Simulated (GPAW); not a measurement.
Runs of GPAW 26.7.0 on CO2. The structure is tetragonal, space group I-42d (No. 122). The conventional cell has a = 3.949 Å, b = 3.949 Å, c = 6.028 Å, α = 90.00°, β = 90.00°, γ = 90.00°. O (site symmetry 2) has 2 C at 1.40 Å as nearest neighbours. C (site symmetry -4) has 4 O at 1.40 Å as nearest neighbours. The cell comes from a database or a generator and needn't be the stable form of this composition.

```csv
task,level,potentials or basis,cell,optimizer,fmax,max steps,band path,band points,gap on the mesh (eV),pressure (GPa),relaxed volume (Å³/atom),largest force (eV/Å)
relaxation of cell and atoms,PBEsol+D4,"PAW data sets generated in the run's folder for this functional, pw",relaxed,LBFGS,0.05 eV/Å,40,-,-,7.63,0.1,7.52,-
relaxation of cell and atoms,r2SCAN+D3(BJ),"GPAW PAW data sets (gpaw-data 1.2.1), pw",relaxed,BFGS,0.01 eV/Å,60,-,-,8.56,-0.1,7.51,-
band structure,r2SCAN,"GPAW PAW data sets (gpaw-data 1.2.1), pw",as given,-,-,-,"GXYSGZS1NPY1Z,XP",100,(d),(b),-,(c)
band structure,LDA,"JTH PAW 2.0, LDA, pw",as given,-,-,-,"GXYSGZS1NPY1Z,XP",100,7.40,-15.3,-,0.61
band structure,LDA,"the program's PAW data sets (release 1.2.1) made for this functional, pw",as given,-,-,-,"GXYSGZS1NPY1Z,XP",100,7.45,-13.3,-,(a)
```

Alike in all rows: no spin polarisation; k mesh 6 × 6 × 6; cutoff (eV) 800; smearing fermi-dirac 0.05 eV.

Problem. Estimate the missing entries.

Solution. (a) 0.47; (b) -7.5; (c) 0.22; (d) 8.49.

Caveats: the real-space grid changes only in steps as the cell moves (some runs); the PAW data sets were made with another functional, which shifts forces and pressure a little (some runs); the program truncates these outside data sets (some runs); so large a pressure means that the cell lies far from this level's equilibrium, or that cutoff or potentials fall short (some runs).

A k mesh can miss the band edges.

Not every run made on this cell is shown here.

Wall-clock times with 6 atoms in the input: LDA band structure (2 runs), 1.7 to 2.3 min each; r2SCAN band structure, 6.7 min; PBEsol+D4 cell relaxation, 16 min; r2SCAN+D3(BJ) cell relaxation, 37 min. They ran on one thread of various AMD EPYC and Arm Neoverse processors. The times give a sense of scale, and aren't a controlled comparison. The hosts were shared, so the times are rough.
